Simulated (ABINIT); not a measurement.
HgO in ABINIT: convergence with nband

Input of the first run (nband 27); the others differ in this setting and in those tied to it:

run.abi

```
# Pseudopotentials
pp_dirpath "./"
pseudos "80_Hg_20_1.9_2.5_pbe_n_v1.0.psp8, 08_O_6_1.2_1.4_pbe_n_v1.0.psp8"

# Structure
acell 3*1.0 Angstrom
rprim
    -3.3110000000     0.0000000000     0.0000000000
     0.0000000000     0.0000000000    -3.5260000000
     0.0000000000    -5.5260000000     0.0000000000
ntypat 2
znucl 80 8
natom 4
typat 1 1 2 2
xcart
    -1.5195329241    -2.2707392782    -1.9703690669
    -0.1359670759    -0.4922607218    -3.3186309331
    -1.7491210745    -5.5142359749    -0.9365834188
    -3.2173789255    -2.7747640251    -3.1535765812 Angstrom
chkprim 0
chksymtnons 0
tolsym 1.0e-6

# Plane-wave basis
ecut 40.0

# k points
kptopt 1
ngkpt 5 5 3
nshiftk 1
shiftk 0.0 0.0 0.0

# Exchange and correlation
ixc 11

# Bands and occupations
nband 27
occopt 7
tsmear 0.00367493

# SCF cycle
nstep 100
tolvrs 1.0e-10

# Output
iomode 3
prtwf 0
prtden 0
prteig 0
prtebands 0
```

Potentials or basis: SPMS NC PBE v1.0.

Run with:

```sh
$ mpirun --bind-to none -np 4 abinit run.abi > log 2>&1
```

Hardware: 4 MPI ranks on Arm Neoverse V2 (shared host).

```csv
nband,"energy less the tightest run, at zero smearing (meV/atom)",SCF cycles,CPU time (s)
27,0.00,17,240
28,0.00,16,240
29,0.00,16,250
31,0.00,16,270
32,0.00,16,280
36,0.00,16,320
42,0.00,16,390
```

Against the tightest run, the energy stays within 1 meV/atom from 27 on. The tightest run that finished is the yardstick and may itself not be fully converged.

Caveat, for the tightest run too: the k mesh is coarse (spacing up to 0.38 Å⁻¹), so the values aren't converged. The run has no spin-orbit coupling, so splittings on Hg are missing.
